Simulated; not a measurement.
**²⁷Al fingerprints of the forms of CaAl₂SiO₆**

The numbers come from a DFT calculation (PBE, plane waves and PAW, scalar-relativistic, 420 eV cutoff). Q(²⁷Al) = 146.6 mb, I = 5/2. The cells come from the Materials Project (computed, not necessarily observed phases), with the atoms as given or relaxed (PBE, cell held). Spin–orbit coupling is left out.

(1) A calculated ²⁷Al parameter set reads: |C_Q| = 3.14 MHz, η = 0.49 (share 50 %); |C_Q| = 3.58 MHz, η = 0.91 (share 50 %). Which structure does it belong to?
A.
CaAl2SiO6
Space group Cc (No. 9); a = 9.7516, b = 8.7187, c = 5.3247 Å, β = 106.03°.

```
site  Wyckoff  site symmetry       x       y       z
  Ca       4a              1  0.4900  0.1866  0.2409
 Al3       4a              1  0.2888  0.9017  0.2085
 Al5       4a              1  0.5008  0.5903  0.2613
  Si       4a              1  0.7147  0.9041  0.2837
  O9       4a              1  0.0985  0.9266  0.1229
 O10       4a              1  0.3658  0.7237  0.3201
 O11       4a              1  0.3646  0.9748  0.9724
 O12       4a              1  0.8895  0.9104  0.3750
 O13       4a              1  0.6327  0.7431  0.2025
 O14       4a              1  0.6546  0.9886  0.5130
```
B.
CaAl2SiO6
```cif
data_CaAl2SiO6
_symmetry_space_group_name_H-M 'P2_1/c'
_symmetry_Int_Tables_number 14
_cell_length_a 9.7124
_cell_length_b 8.7594
_cell_length_c 5.3298
_cell_angle_alpha 90.000
_cell_angle_beta 105.106
_cell_angle_gamma 90.000
loop_
_atom_site_label
_atom_site_type_symbol
_atom_site_symmetry_multiplicity
_atom_site_Wyckoff_symbol
_atom_site_fract_x
_atom_site_fract_y
_atom_site_fract_z
Ca Ca 4 e 0.7685 0.9386 0.5173
Al5 Al 4 e 0.0383 0.1530 0.8314
Al9 Al 4 e 0.7567 0.3410 0.5173
Si Si 4 e 0.5358 0.6537 0.3108
O17 O 4 e 0.8466 0.1698 0.7388
O18 O 4 e 0.1171 0.9775 0.7931
O19 O 4 e 0.1146 0.2269 0.1390
O20 O 4 e 0.3612 0.6653 0.2256
O21 O 4 e 0.6142 0.4906 0.3199
O22 O 4 e 0.5950 0.7451 0.5923
```

Results:

(1) B. CaAl2SiO6 in P2_1/c gives |C_Q| = 3.14 MHz, η = 0.49 (share 50 %); |C_Q| = 3.58 MHz, η = 0.91 (share 50 %); there Al has 6 O at 1.82–2.14 Å or 4 O at 1.74–1.80 Å. CaAl2SiO6 in Cc gives |C_Q| = 3.99 MHz, η = 0.97 (share 50 %); |C_Q| = 7.95 MHz, η = 0.82 (share 50 %); there Al has 4 O at 1.74–1.80 Å or 6 O at 1.85–2.09 Å.

Cost: of two timed runs behind this (inputs of 20 to 40 atoms), the shorter took 53 s of wall time and the longer 6.6 min, on one thread of Intel Xeon Platinum 8259CL (Skylake/Cascade Lake). Launch command of the longer: `dft run input.yaml --threads 1 --pin off --max-ram 3072MiB --backend cpu --events-out ev --progress --plain --runs-dir out`. The hosts were shared, so the times are rough. The program was a development build.
